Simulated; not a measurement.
## AlN with an N vacancy: Gradients around a point defect

Defect: an N vacancy, cell charge +1, 47 atoms; a supercell of AlN (wurtzite type, P6_3mc) built from an entry of the Crystallography Open Database (COD) (the entry's cell lengths or inner coordinates differ somewhat from later room-temperature determinations), with all atoms left at the host's positions.

```cif
data_structure
_symmetry_space_group_name_H-M 'P 1'
_symmetry_Int_Tables_number 1
_cell_length_a 9.3390
_cell_length_b 6.2260
_cell_length_c 9.9620
_cell_angle_alpha 90.000
_cell_angle_beta 90.000
_cell_angle_gamma 120.000
_cell_volume 501.63
loop_
_atom_site_label
_atom_site_type_symbol
_atom_site_fract_x
_atom_site_fract_y
_atom_site_fract_z
_atom_site_occupancy
Al1 Al 0.11111 0.33333 0.00000 1
Al2 Al 0.11111 0.33333 0.50000 1
Al3 Al 0.11111 0.83333 0.00000 1
Al4 Al 0.11111 0.83333 0.50000 1
Al5 Al 0.44444 0.33333 0.00000 1
Al6 Al 0.44444 0.33333 0.50000 1
Al7 Al 0.44444 0.83333 0.00000 1
Al8 Al 0.44444 0.83333 0.50000 1
Al9 Al 0.77778 0.33333 0.00000 1
Al10 Al 0.77778 0.33333 0.50000 1
Al11 Al 0.77778 0.83333 0.00000 1
Al12 Al 0.77778 0.83333 0.50000 1
Al13 Al 0.22222 0.16667 0.25000 1
Al14 Al 0.22222 0.16667 0.75000 1
Al15 Al 0.22222 0.66667 0.25000 1
Al16 Al 0.22222 0.66667 0.75000 1
Al17 Al 0.55556 0.16667 0.25000 1
Al18 Al 0.55556 0.16667 0.75000 1
Al19 Al 0.55556 0.66667 0.25000 1
Al20 Al 0.55556 0.66667 0.75000 1
Al21 Al 0.88889 0.16667 0.25000 1
Al22 Al 0.88889 0.16667 0.75000 1
Al23 Al 0.88889 0.66667 0.25000 1
Al24 Al 0.88889 0.66667 0.75000 1
N25 N 0.11111 0.33333 0.69000 1
N26 N 0.11111 0.83333 0.19000 1
N27 N 0.11111 0.83333 0.69000 1
N28 N 0.44444 0.33333 0.19000 1
N29 N 0.44444 0.33333 0.69000 1
N30 N 0.44444 0.83333 0.19000 1
N31 N 0.44444 0.83333 0.69000 1
N32 N 0.77778 0.33333 0.19000 1
N33 N 0.77778 0.33333 0.69000 1
N34 N 0.77778 0.83333 0.19000 1
N35 N 0.77778 0.83333 0.69000 1
N36 N 0.22222 0.16667 0.44000 1
N37 N 0.22222 0.16667 0.94000 1
N38 N 0.22222 0.66667 0.44000 1
N39 N 0.22222 0.66667 0.94000 1
N40 N 0.55556 0.16667 0.44000 1
N41 N 0.55556 0.16667 0.94000 1
N42 N 0.55556 0.66667 0.44000 1
N43 N 0.55556 0.66667 0.94000 1
N44 N 0.88889 0.16667 0.44000 1
N45 N 0.88889 0.16667 0.94000 1
N46 N 0.88889 0.66667 0.44000 1
N47 N 0.88889 0.66667 0.94000 1
```

Sites (sets of like atoms) are named by element and the number of their first atom in this list.

The vacancy sits at fractional position (0.1111, 0.3333, 0.1900).

All values are calculated (DFT, PBE, plane waves and PAW, scalar-relativistic, collinear spin, 420 eV cutoff, Γ-centred 3×4×2 k-points, Fermi–Dirac smearing 0.01 eV, cell charge +1), not measured. Start moments as typed (μB): 0.5 0 0 0 0 0 0 0 0 0 0 0 0.5 0 0.5 0 0 0 0 0 0.5 0 0 0 0 0 0 0 0 0 0 0 0 0 0 0 0 0 0 0 0 0 0 0 0 0 0 by atom.

Conventions: |V_zz| ≥ |V_yy| ≥ |V_xx|, η = (V_xx − V_yy)/V_zz, C_Q = eQV_zz/h.

Moments used: Q(27Al) = 146.6 mb; Q(14N) = 20.44 mb.

The last gradient column comes from a run on the pure host: its own cell of 4 atoms at the same lattice, PBE, 12×12×7 k-points, atoms as given. Small differences can come from the two k-meshes. Its pressure is 4 GPa.

(1) List the sites by distance from the defect with their parameters.

## Answers

(1) The start moments die out, and the cell ends without spin.

```
site  atoms alike  distance (Å)  to the next image (Å)  V_zz (10²¹ V/m²)     η  C_Q (MHz)  V_zz (η) in the pure host
 Al1            1          1.89                   6.51              4.37  0.01       15.5                0.25 (0.00)
Al21            1          1.89                   6.51              4.01  0.06       14.2                0.25 (0.00)
Al15            1          1.89                   4.79              3.86  0.10       13.7                0.25 (0.00)
Al13            1          1.89                   4.79              3.84  0.09       13.6                0.25 (0.00)
 N44            1          3.07                   6.94              1.25  0.01      0.620              -0.050 (0.00)
 N45            1          3.07                   6.94              1.30  0.04      0.643              -0.050 (0.00)
 N38            1          3.07                   5.37              1.27  0.10      0.627              -0.050 (0.00)
 N39            1          3.07                   5.37              1.30  0.10      0.643              -0.050 (0.00)
 N36            1          3.07                   5.37              1.27  0.10      0.626              -0.050 (0.00)
 N37            1          3.07                   5.37              1.30  0.09      0.642              -0.050 (0.00)
 Al2            1          3.09                   6.87             0.047  0.75      0.167                0.25 (0.00)
 N28            1          3.11                   5.39              1.24  0.31      0.612              -0.050 (0.00)
 N27            1          5.87                   5.87              0.24  0.37      0.117              -0.050 (0.00)
Al18            1          6.47                   6.47              0.35  0.06       1.24                0.25 (0.00)
```

The nearest sites are listed, then the nearest (where missing) and the farthest of each element: 14 of 47 sites, with |V_zz| up to 2.00 on the others.

Against the pure host, among the host's own atoms, the gradient tensor moves most on Al1 at 1.89 Å, by 4.12 along its most changed direction (V_zz from 0.25 to 4.37); on Al18, the farthest listed (6.47 Å), it moves by 0.10. On Al21, Al15, Al13 and N28 the largest value lies along another axis than in the host, so the two V_zz can't be compared directly. On N27 the defect's part outweighs the host's, and V_zz turns sign along the same axis.

The defect repeats with the cell of 47 atoms, so it feels its images. N27 and Al18 lie about as near to a second image as to the first, so V_zz and η there (zeros too) aren't those beside a lone defect. The shape of the repeated cell lowers the symmetry of the defect's site from 3m to 1, so η and the spread among like neighbours partly reflect the cell. A uniform background compensates the cell's charge.  The neighbours have not yet relaxed around the defect (largest force 1.1 eV/Å), and relaxing can change the values around it severalfold.

Timing: of two timed runs behind this (inputs of 4 to 47 atoms), the shorter took 9.8 s of wall time and the longer 57 s, on 1 to 4 threads of Arm Neoverse N1 or Intel Xeon 6975P-C (Granite Rapids). Launch command of the longer: `dft run input.yaml --threads 4 --pin off --max-ram 8192MiB --backend cpu --events-out ev --progress --plain --runs-dir out`. The machines were shared, and the program was a development build.
